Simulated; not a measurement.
Crystal: GaGeTe.

```
Te Ge Ga
1.0
     2.03608    1.17553   12.00491
    -2.03608    1.17553   12.00491
     0.00000   -2.35107   12.00491
Te Ge Ga
2 2 2
Cartesian
  0.0000 0.0000 31.9222
  0.0000 0.0000 4.0925
  0.0000 0.0000 24.4095
  0.0000 0.0000 11.6053
  0.0000 0.0000 26.8456
  0.0000 0.0000 9.1691
```

The cell is a database's computed one.

Base run:

| Item | Value |
| --- | --- |
| Program | unnamed code |
| Functional | PBEsol |
| Potentials or basis | all-electron LAPW, scalar-relativistic |
| Cutoff | 299 eV |
| Density cutoff | 1195 eV |
| Basis error allowed | 0.002 eV/atom |
| k mesh | 8 × 8 × 8 |
| Occupations | fermi-dirac, width 0.05 eV |
| Spin | no spin polarisation |

Its results: band gap on the k mesh 0.22 eV, direct; pressure -0.6 GPa; largest force 0.027 eV/Å.

Problem. The run is repeated on the same cell with these changes: functional from PBEsol to LDA. What comes out?

Solution. Band gap on the k mesh 0.11 eV, direct; pressure -2.1 GPa; largest force 0.130 eV/Å.

LDA binds more tightly than PBEsol, so the same cell stands under less pressure.

Caveats: spin-orbit coupling is left out, which moves the levels of the heavy elements.

A k mesh can miss the band edges.

Not every run made on this cell is shown here.

Wall-clock times with 6 atoms in the input: LDA band structure, 21 s; PBEsol band structure, 21 s. They ran on 4 threads of AMD EPYC 9R45 (Zen 5). Launch command: `dft run input.yaml --threads 4 --pin off --max-ram 12288MiB --backend cpu --events-out ev --progress --plain --runs-dir out`. This isn't a like-for-like benchmark. The hosts were shared, and the program was a development build.
